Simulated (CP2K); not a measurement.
# SnS (F-43m) in CP2K: notebook, part 2 of 2

CP2K 2026.2. The steps go on from the part before.

## 4. Relaxation of cell and atoms, PBEsol

sns_vcrelax.inp

```
&GLOBAL
  PROJECT sns_vcrelax
  RUN_TYPE CELL_OPT
  PRINT_LEVEL LOW
&END GLOBAL
&FORCE_EVAL
  METHOD QS
  STRESS_TENSOR ANALYTICAL
  &DFT
    BASIS_SET_FILE_NAME BASIS_MOLOPT_UZH
    POTENTIAL_FILE_NAME POTENTIAL_UZH
    &MGRID
      CUTOFF 675
      REL_CUTOFF 60
      NGRIDS 4
    &END MGRID
    &QS
      METHOD GPW
      EPS_DEFAULT 1.0E-10
      EXTRAPOLATION USE_PREV_P
    &END QS
    &KPOINTS
      SCHEME MONKHORST-PACK 6 6 6
      GAMMA_CENTERED T
    &END KPOINTS
    &SCF
      SCF_GUESS ATOMIC
      EPS_SCF 1.0E-6
      MAX_SCF 100
      ADDED_MOS 10
      CHOLESKY OFF
      EPS_EIGVAL 1.0E-7
      &DIAGONALIZATION ON
        ALGORITHM STANDARD
      &END DIAGONALIZATION
      &MIXING ON
        METHOD BROYDEN_MIXING
        ALPHA 0.4
        BETA 1.5
        NBUFFER 8
      &END MIXING
      &SMEAR ON
        METHOD FERMI_DIRAC
        ELECTRONIC_TEMPERATURE [K] 580.226
      &END SMEAR
    &END SCF
    &XC
      &XC_FUNCTIONAL
        &GGA_X_PBE_SOL
        &END GGA_X_PBE_SOL
        &GGA_C_PBE_SOL
        &END GGA_C_PBE_SOL
      &END XC_FUNCTIONAL
    &END XC
    &PRINT
      &KPOINTS ON
      &END KPOINTS
      &MULLIKEN ON
        &EACH
          CELL_OPT 0
        &END EACH
        ADD_LAST NUMERIC
      &END MULLIKEN
      &MO ON
        ENERGIES T
        OCCUPATION_NUMBERS T
        &EACH
          QS_SCF 0
          CELL_OPT 0
        &END EACH
        ADD_LAST NUMERIC
      &END MO
    &END PRINT
  &END DFT
  &SUBSYS
    &CELL
      ABC 4.6176080995 4.6176080995 4.6176080995
      ALPHA_BETA_GAMMA 60.0000000007 60.0000000004 60.0000000006
      PERIODIC XYZ
    &END CELL
    &COORD
      SCALED
      Sn  0.0000000000 0.0000000000 0.0000000000
      S   0.2500000000 0.2500000000 0.2500000000
    &END COORD
    &KIND Sn
      BASIS_SET TZVP-MOLOPT-PBE-GTH-q4
      POTENTIAL GTH-PBE-q4
    &END KIND
    &KIND S
      BASIS_SET TZVP-MOLOPT-PBE-GTH-q6
      POTENTIAL GTH-PBE-q6
    &END KIND
    &PRINT
      &ATOMIC_COORDINATES ON
      &END ATOMIC_COORDINATES
      &CELL ON
      &END CELL
      &SYMMETRY ON
      &END SYMMETRY
    &END PRINT
  &END SUBSYS
  &PRINT
    &FORCES ON
    &END FORCES
    &STRESS_TENSOR ON
    &END STRESS_TENSOR
  &END PRINT
&END FORCE_EVAL
&MOTION
  &CELL_OPT
    OPTIMIZER BFGS
    MAX_ITER 40
    MAX_FORCE [eV*angstrom^-1] 0.03
    RMS_FORCE [eV*angstrom^-1] 0.03
    MAX_DR 1.0E-2
    RMS_DR 1.0E-2
    EXTERNAL_PRESSURE [bar] 0.0
    PRESSURE_TOLERANCE [bar] 200
    KEEP_SPACE_GROUP T
  &END CELL_OPT
  &PRINT
    &TRAJECTORY ON
    &END TRAJECTORY
    &CELL ON
    &END CELL
    &FORCES ON
    &END FORCES
    &STRESS ON
    &END STRESS
    &RESTART OFF
    &END RESTART
    &RESTART_HISTORY OFF
    &END RESTART_HISTORY
  &END PRINT
&END MOTION
```

Potentials or basis: POTENTIAL_UZH Sn GTH-PBE-q4, S GTH-PBE-q6; TZVP-MOLOPT-PBE-GTH basis.

Command:

```bash
OMP_NUM_THREADS=1 cp2k.psmp -i sns_vcrelax.inp -o sns_vcrelax.out
```

sns_vcrelax.out:

```text

 CP2K| version string:                                       CP2K version 2026.2
 CP2K| Input file name                                           sns_vcrelax.inp

 GLOBAL| Force Environment number                                              1
 GLOBAL| Basis set file name                                    BASIS_MOLOPT_UZH
 GLOBAL| Potential file name                                       POTENTIAL_UZH
 GLOBAL| MM Potential file name                                     MM_POTENTIAL
 GLOBAL| Coordinate file name                                      __STD_INPUT__
 GLOBAL| Method name                                                        CP2K
 GLOBAL| Project name                                                sns_vcrelax
 GLOBAL| Run type                                                       CELL_OPT
 GLOBAL| FFT library                                                       FFTW3
 GLOBAL| Diagonalization library                                       ScaLAPACK
[... 7 lines left out ...]
 GLOBAL| CPU model name                                                  UNKNOWN

 CELL| Volume [angstrom^3]:                                            69.620352
 CELL| Vector a [angstrom]:       4.618     0.000     0.000   |a| =     4.617608
 CELL| Vector b [angstrom]:       2.309     3.999     0.000   |b| =     4.617608
 CELL| Vector c [angstrom]:       2.309     1.333     3.770   |c| =     4.617608
 CELL| Angle (b,c), alpha [degree]:                                    60.000000
 CELL| Angle (a,c), beta  [degree]:                                    60.000000
 CELL| Angle (a,b), gamma [degree]:                                    60.000000
 CELL| Numerically orthorhombic:                                              NO
 CELL| Periodicity                                                           XYZ

 CELL_REF| Volume [angstrom^3]:                                        69.620352
 CELL_REF| Vector a [angstrom     4.618     0.000     0.000   |a| =     4.617608
 CELL_REF| Vector b [angstrom     2.309     3.999     0.000   |b| =     4.617608
 CELL_REF| Vector c [angstrom     2.309     1.333     3.770   |c| =     4.617608
 CELL_REF| Angle (b,c), alpha [degree]:                                60.000000
 CELL_REF| Angle (a,c), beta  [degree]:                                60.000000
 CELL_REF| Angle (a,b), gamma [degree]:                                60.000000
[... 648 lines left out ...]
 CELL| Periodicity                                                           XYZ
[... 39 lines left out ...]
 MO|      3              -0.018816              -0.512015               2.000000
 MO|      4              -0.018786              -0.511180               2.000000
 MO|      5               0.011351               0.308880               2.000000
 MO|      6               0.174926               4.759969               0.000000
 MO|      7               0.175039               4.763046               0.000000
 MO|      8               0.177128               4.819886               0.000000
 MO|      9               0.389084              10.587524               0.000000
 MO|     10               0.425253              11.571717               0.000000
 MO|     11               0.425417              11.576180               0.000000
 MO|     12               0.507594              13.812341               0.000000
 MO|     13               0.567162              15.433272               0.000000
 MO|     14               0.567229              15.435081               0.000000
 MO|     15               0.592200              16.114585               0.000000
 MO| Sum:                                                              10.000000
 MO| E(Fermi):            0.086181 a.u.          2.345115 eV
 MO| Band gap:            0.163575 a.u.          4.451089 eV

 MO| EIGENVALUES AND OCCUPATION NUMBERS FOR K POINT 2
 MO|
 MO|  Index      Eigenvalue [a.u.]        Eigenvalue [eV]             Occupation
 MO|      1              -0.380548             -10.355247               2.000000
 MO|      2              -0.154754              -4.211078               2.000000
 MO|      3              -0.033932              -0.923324               2.000000
 MO|      4              -0.028077              -0.764020               2.000000
 MO|      5               0.043171               1.174741               2.000000
 MO|      6               0.127810               3.477879               0.000000
 MO|      7               0.193782               5.273069               0.000000
 MO|      8               0.194554               5.294087               0.000000
 MO|      9               0.356118               9.690467               0.000000
 MO|     10               0.400734              10.904521               0.000000
 MO|     11               0.469817              12.784375               0.000000
 MO|     12               0.539540              14.681626               0.000000
 MO|     13               0.550505              14.980004               0.000000
[... 242 lines left out ...]
 MO|      4              -0.028155              -0.766124               2.000000
 MO|      5               0.043040               1.171185               2.000000
 MO|      6               0.127882               3.479856               0.000000
 MO|      7               0.193881               5.275758               0.000000
 MO|      8               0.194407               5.290070               0.000000
 MO|      9               0.356067               9.689079               0.000000
 MO|     10               0.400825              10.907005               0.000000
 MO|     11               0.469591              12.778218               0.000000
 MO|     12               0.540249              14.700921               0.000000
 MO|     13               0.550630              14.983417               0.000000
 MO|     14               0.597794              16.266804               0.000000
 MO|     15               0.636125              17.309834               0.000000
 MO| Sum:                                                              10.000000
 MO| E(Fermi):            0.086181 a.u.          2.345115 eV

 [... the levels of further k-points ...]

 !-----------------------------------------------------------------------------!
                     Mulliken Population Analysis

 #  Atom  Element  Kind  Atomic population                           Net charge
       1     Sn       1          3.331930                              0.668070
       2     S        2          6.668070                             -0.668070
 # Total charge                             10.000000                 -0.000000

 !-----------------------------------------------------------------------------!

 ENERGY| Total FORCE_EVAL ( QS ) energy [hartree]            -13.678457215009484
```

It took 52 s on 1 thread of Arm Neoverse V1, shared host; peak memory 0.45 GiB.

What came out:

| Property | Result |
| --- | --- |
| Free energy | -372.2097 eV |
| Relaxed volume | 34.46 Å³/atom |
| Relaxed cell | a = 4.606 Å, b = 4.606 Å, c = 4.606 Å, α = 59.88°, β = 59.91°, γ = 59.91° |
| Space group after relaxing (to 0.05 Å) | F-43m (No. 216) |
| Energy gained by relaxing | 0.4 meV/atom |
| Ionic steps | 5 |
| Pressure after relaxing | 0.0 GPa |
| Band gap on the k mesh | 0.14 eV, indirect (least direct gap 0.61 eV) |
| Mulliken charges | Sn +0.67; S -0.67 e |

Step by step:
```
step  energy change (eV)  largest force (eV/Å)  volume (Å³)
   1              0.0000                0.0000        69.62
   2              0.0000                0.0002        69.60
   3             -0.0007                0.0086        68.92
   4             -0.0007                0.0085        68.93
   5             -0.0007                0.0085        68.93
```

Final structure:
```yaml
crystal:
  lattice:
    - [4.60556, 0.00000, 0.00000]
    - [2.30880, 3.98506, 0.00000]
    - [2.30880, 1.33299, 3.75551]
  atoms:
    - { symbol: Sn, position: [0.00000, 0.00000, 0.00000] }
    - { symbol: S, position: [0.25000, 0.25000, 0.25000] }
```

Caveat: Mulliken charges move with the basis; the potentials were made for another functional, which shifts forces and pressure; spin-orbit coupling is left out, which moves the levels of the heavy elements; the basis of atomic orbitals isn't converged, which shifts pressures, moduli and gaps. A k mesh can miss the band edges.

## 5. Relaxation of cell and atoms, revPBE

sns_vcrelax.inp: that of step 4 with these lines changed.

```diff
@@ -48,6 +48,6 @@
       &XC_FUNCTIONAL
-        &GGA_X_PBE_SOL
-        &END GGA_X_PBE_SOL
-        &GGA_C_PBE_SOL
-        &END GGA_C_PBE_SOL
+        &GGA_X_PBE_R
+        &END GGA_X_PBE_R
+        &GGA_C_PBE
+        &END GGA_C_PBE
       &END XC_FUNCTIONAL
```

Potentials or basis: POTENTIAL_UZH Sn GTH-PBE-q4, S GTH-PBE-q6; TZVP-MOLOPT-PBE-GTH basis.

Command:

```bash
OMP_NUM_THREADS=1 cp2k.psmp -i sns_vcrelax.inp -o sns_vcrelax.out
```

sns_vcrelax.out:

```text

 CP2K| version string:                                       CP2K version 2026.2
 CP2K| Input file name                                           sns_vcrelax.inp

 GLOBAL| Force Environment number                                              1
 GLOBAL| Basis set file name                                    BASIS_MOLOPT_UZH
 GLOBAL| Potential file name                                       POTENTIAL_UZH
 GLOBAL| MM Potential file name                                     MM_POTENTIAL
 GLOBAL| Coordinate file name                                      __STD_INPUT__
 GLOBAL| Method name                                                        CP2K
 GLOBAL| Project name                                                sns_vcrelax
 GLOBAL| Run type                                                       CELL_OPT
 GLOBAL| FFT library                                                       FFTW3
 GLOBAL| Diagonalization library                                       ScaLAPACK
[... 7 lines left out ...]
 GLOBAL| CPU model name                                                  UNKNOWN

 CELL| Volume [angstrom^3]:                                            69.620352
 CELL| Vector a [angstrom]:       4.618     0.000     0.000   |a| =     4.617608
 CELL| Vector b [angstrom]:       2.309     3.999     0.000   |b| =     4.617608
 CELL| Vector c [angstrom]:       2.309     1.333     3.770   |c| =     4.617608
 CELL| Angle (b,c), alpha [degree]:                                    60.000000
 CELL| Angle (a,c), beta  [degree]:                                    60.000000
 CELL| Angle (a,b), gamma [degree]:                                    60.000000
 CELL| Numerically orthorhombic:                                              NO
 CELL| Periodicity                                                           XYZ

 CELL_REF| Volume [angstrom^3]:                                        69.620352
 CELL_REF| Vector a [angstrom     4.618     0.000     0.000   |a| =     4.617608
 CELL_REF| Vector b [angstrom     2.309     3.999     0.000   |b| =     4.617608
 CELL_REF| Vector c [angstrom     2.309     1.333     3.770   |c| =     4.617608
 CELL_REF| Angle (b,c), alpha [degree]:                                60.000000
 CELL_REF| Angle (a,c), beta  [degree]:                                60.000000
 CELL_REF| Angle (a,b), gamma [degree]:                                60.000000
[... 655 lines left out ...]
 CELL| Periodicity                                                           XYZ
[... 39 lines left out ...]
 MO|      3              -0.022530              -0.613075               2.000000
 MO|      4              -0.022455              -0.611026               2.000000
 MO|      5               0.003131               0.085194               2.000000
 MO|      6               0.163349               4.444943               0.000000
 MO|      7               0.163662               4.453466               0.000000
 MO|      8               0.168963               4.597714               0.000000
 MO|      9               0.385358              10.486125               0.000000
 MO|     10               0.418806              11.396294               0.000000
 MO|     11               0.419323              11.410366               0.000000
 MO|     12               0.501297              13.640990               0.000000
 MO|     13               0.554434              15.086911               0.000000
 MO|     14               0.554647              15.092712               0.000000
 MO|     15               0.584281              15.899104               0.000000
 MO| Sum:                                                              10.000000
 MO| E(Fermi):            0.079359 a.u.          2.159467 eV
 MO| Band gap:            0.160218 a.u.          4.359749 eV

 MO| EIGENVALUES AND OCCUPATION NUMBERS FOR K POINT 2
 MO|
 MO|  Index      Eigenvalue [a.u.]        Eigenvalue [eV]             Occupation
 MO|      1              -0.382671             -10.413004               2.000000
 MO|      2              -0.164059              -4.464260               2.000000
 MO|      3              -0.035636              -0.969704               2.000000
 MO|      4              -0.030919              -0.841346               2.000000
 MO|      5               0.032179               0.875646               2.000000
 MO|      6               0.122383               3.330224               0.000000
 MO|      7               0.181333               4.934316               0.000000
 MO|      8               0.182363               4.962352               0.000000
 MO|      9               0.354413               9.644062               0.000000
 MO|     10               0.395477              10.761468               0.000000
 MO|     11               0.462432              12.583404               0.000000
 MO|     12               0.529652              14.412574               0.000000
 MO|     13               0.539528              14.681306               0.000000
[... 242 lines left out ...]
 MO|      4              -0.030726              -0.836091               2.000000
 MO|      5               0.032593               0.886894               2.000000
 MO|      6               0.122142               3.323660               0.000000
 MO|      7               0.181400               4.936155               0.000000
 MO|      8               0.182360               4.962258               0.000000
 MO|      9               0.354544               9.647643               0.000000
 MO|     10               0.395303              10.756736               0.000000
 MO|     11               0.463123              12.602229               0.000000
 MO|     12               0.527193              14.345663               0.000000
 MO|     13               0.539397              14.677735               0.000000
 MO|     14               0.582174              15.841751               0.000000
 MO|     15               0.622211              16.931213               0.000000
 MO| Sum:                                                              10.000000
 MO| E(Fermi):            0.079359 a.u.          2.159467 eV

 [... the levels of further k-points ...]

 !-----------------------------------------------------------------------------!
                     Mulliken Population Analysis

 #  Atom  Element  Kind  Atomic population                           Net charge
       1     Sn       1          3.274188                              0.725812
       2     S        2          6.725812                             -0.725812
 # Total charge                             10.000000                 -0.000000

 !-----------------------------------------------------------------------------!

 ENERGY| Total FORCE_EVAL ( QS ) energy [hartree]            -13.727082216833777
```

Run time: 59 s. Hardware: 1 thread of Arm Neoverse V1, shared host; peak memory 0.46 GiB.

What came out:

```yaml
Free_energy: -373.5329 eV
Relaxed_volume: 35.98 Å³/atom
Relaxed_cell: a = 4.658 Å, b = 4.658 Å, c = 4.658 Å, α = 60.38°, β = 60.28°, γ = 60.28°
Space_group_after_relaxing_to_0.05_Å: F-43m (No. 216)
Energy_gained_by_relaxing: 4.1 meV/atom
Ionic_steps: 5
Pressure_after_relaxing: 0.0 GPa
Band_gap_on_the_k_mesh: 0.47 eV, indirect (least direct gap 0.86 eV)
Mulliken_charges: Sn +0.73; S -0.73 e
```

Step by step:
```
step  energy change (eV)  largest force (eV/Å)  volume (Å³)
   1              0.0000                0.0000        69.62
   2             -0.0005                0.0007        69.68
   3             -0.0082                0.0171        71.87
   4             -0.0082                0.0176        71.96
   5             -0.0082                0.0176        71.96
```

Final structure:
```yaml
crystal:
  lattice:
    - [4.65763, 0.00000, 0.00000]
    - [2.30880, 4.04518, 0.00000]
    - [2.30880, 1.33298, 3.81928]
  atoms:
    - { symbol: Sn, position: [0.00000, 0.00000, 0.00000] }
    - { symbol: S, position: [0.25000, 0.25000, 0.25000] }
```

Caveat: Mulliken charges move with the basis; the potentials were made for another functional, which shifts forces and pressure; spin-orbit coupling is left out, which moves the levels of the heavy elements; the basis of atomic orbitals isn't converged, which shifts pressures, moduli and gaps. A k mesh can miss the band edges.

## 6. Overview

| level | gap on the mesh (eV) | pressure (GPa) | relaxed volume (Å³/atom) |
| --- | --- | --- | --- |
| PBE | 0.34 | 0.0 | 35.41 |
| LDA | none | 0.0 | 34.15 |
| PBEsol | 0.14 | 0.0 | 34.46 |
| revPBE | 0.47 | 0.0 | 35.98 |

Alike in all rows: task relaxation of cell and atoms; potentials or basis POTENTIAL_UZH Sn GTH-PBE-q4, S GTH-PBE-q6; TZVP-MOLOPT-PBE-GTH basis; no spin polarisation; cell relaxed; k mesh 6 × 6 × 6; smearing fermi-dirac 0.05 eV.

Caveats: the basis of atomic orbitals isn't converged, which shifts pressures, moduli and gaps; spin-orbit coupling is left out, which moves the levels of the heavy elements (some runs); the potentials were made for another functional, which shifts forces and pressure (some runs).

Absolute energies hang on the potentials; compare differences alone.
